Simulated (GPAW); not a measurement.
**SrAl2H2 in GPAW: convergence with density grid spacing (A)**

Crystal: SrAl2H2.

```
CELL_PARAMETERS angstrom
4.52530 0.00000 0.00000
-2.26265 3.91902 0.00000
0.00000 0.00000 4.72140
ATOMIC_POSITIONS crystal
Sr 0.00000 0.00000 0.00000
Al 0.66667 0.33333 0.54110
Al 0.33333 0.66667 0.45890
H 0.66667 0.33333 0.90240
H 0.33333 0.66667 0.09760
```

| Item | Value |
| --- | --- |
| Program | GPAW 26.7.0 |
| Task | convergence study |
| Functional | PBE |
| Potentials or basis | GPAW PAW data sets (gpaw-data 1.2.1) |
| Cutoff | 600 eV |
| Basis | pw |
| Grid spacing | 0.24 Å |
| k mesh | 5 × 5 × 4 |
| Occupations | fermi-dirac, width 0.05 eV |
| Spin | no spin polarisation |

These are the settings of the first run; the series varies density grid spacing (A), with any setting tied to it.

Hardware: 1 thread of Arm Neoverse V1, on a shared host.

```
density grid spacing (A)  energy less the tightest run, at zero smearing (meV/atom)  SCF cycles  CPU time (s)  peak memory (GiB)
                    0.24                                                      -0.49          10            11               0.17
                     0.2                                                      -0.10          10            16               0.17
                    0.17                                                      -0.05          10            19               0.18
                    0.15                                                      -0.02          10            20               0.19
                    0.13                                                      -0.01          10            36               0.21
                    0.11                                                      -0.01          10            52               0.25
                    0.09                                                       0.00          10            94               0.39
```

Against the tightest run, the energy stays within 1 meV/atom from 0.24 on. The tightest run that finished is the yardstick and may itself not be fully converged.
